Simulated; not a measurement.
Runs of the program on Ni. It takes space group Fm-3m (No. 225, cubic). Conventional cell: a = 3.475 Å, b = 3.475 Å, c = 3.475 Å, α = 90.00°, β = 90.00°, γ = 90.00°. Ni (site symmetry m-3m) has 12 Ni at 2.46 Å as nearest neighbours.

```tsv
spin	fixed moment (μB)	pressure (GPa)	moment (μB)
collinear, ferromagnetic start	2.0	38.1	2.00
collinear, program default start	0.0	7.0	0.00
collinear, ferromagnetic start	0.2	(a)	0.20
collinear, ferromagnetic start	1.0	11.9	1.00
collinear, ferromagnetic start	1.2	15.1	1.20
collinear, ferromagnetic start	0.8	9.7	0.80
collinear, ferromagnetic start	1.5	(b)	1.50
collinear, ferromagnetic start	0.5	7.6	0.50
```

Alike in all rows: task single point; level PBE; potentials or basis built-in PAW; cell as given; k mesh 11 × 11 × 11; cutoff (eV) 420; smearing fermi-dirac 0.05 eV.

Task: Fill in the values left out.

Result: (a) 7.1; (b) 21.2.

Caveats: the total moment is fixed, so each spin has its own Fermi level; the thresholds are loose for stress; the pressure on the cell as given is tens of GPa (some runs).

Cost: 8 timed runs behind this (PBE single point) took 0.43 to 0.57 s of wall time each (median 0.47 s), on 2 threads of Intel Xeon 6975P-C (Granite Rapids). The hosts were shared with other jobs. The program was a development build.
